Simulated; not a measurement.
## Two inputs for NaSrPO₄

Cell: a computed structure from the Materials Project (it need not be an observed phase).

Space group Pnma (No. 62); a = 7.1168, b = 5.5083, c = 9.7744 Å.

| site | Wyckoff | site symmetry | x | y | z |
| --- | --- | --- | --- | --- | --- |
| Na | 4c | .m. | 0.1746 | 0.2500 | 0.4289 |
| Sr | 4c | .m. | 0.4909 | 0.2500 | 0.6985 |
| P | 4c | .m. | 0.2304 | 0.2500 | 0.0791 |
| O13 | 8d | 1 | 0.3035 | 0.4816 | 0.1524 |
| O21 | 4c | .m. | 0.0116 | 0.2500 | 0.0776 |
| O25 | 4c | .m. | 0.8051 | 0.2500 | 0.5717 |

One atom of each set is listed.

Reference run. Computed with an electronic-structure code: DFT, PBE, plane waves and PAW, scalar-relativistic, 420 eV cutoff, Γ-centred 3×4×2 k-points, Fermi–Dirac smearing 0.02 eV.

Task: The input is changed as follows: `basis.ecutrho_ratio`: not typed → 8. What happens to V_zz (10²¹ V/m²) and η?

Result: 

```csv
site,V_zz reference,η reference,V_zz changed,η changed
Na,0.41,0.67,0.41,0.68
Sr,4.49,0.93,4.48,0.93
P,0.51,0.33,0.51,0.33
O13,7.93,0.09,7.93,0.09
O21,8.28,0.02,8.28,0.02
O25,8.22,0.04,8.23,0.04
```

No V_zz moves by more than 0.01. SCF iterations: 8 and 8.

On the reference run: Without spin–orbit coupling (the program notes it for Sr) the gradients can shift by some per cent, and by up to a factor of two, as the program warns.

Timing: of two timed runs behind this (inputs of 28 atoms), the shorter took 61 s of wall time and the longer 62 s, on one thread of Intel Xeon Platinum 8259CL (Skylake/Cascade Lake). Launch command: `dft run input.yaml --threads 1 --pin off --max-ram 2560MiB --backend cpu --events-out ev --progress --plain --runs-dir out`. The hosts were shared with other jobs. The program was a development build.
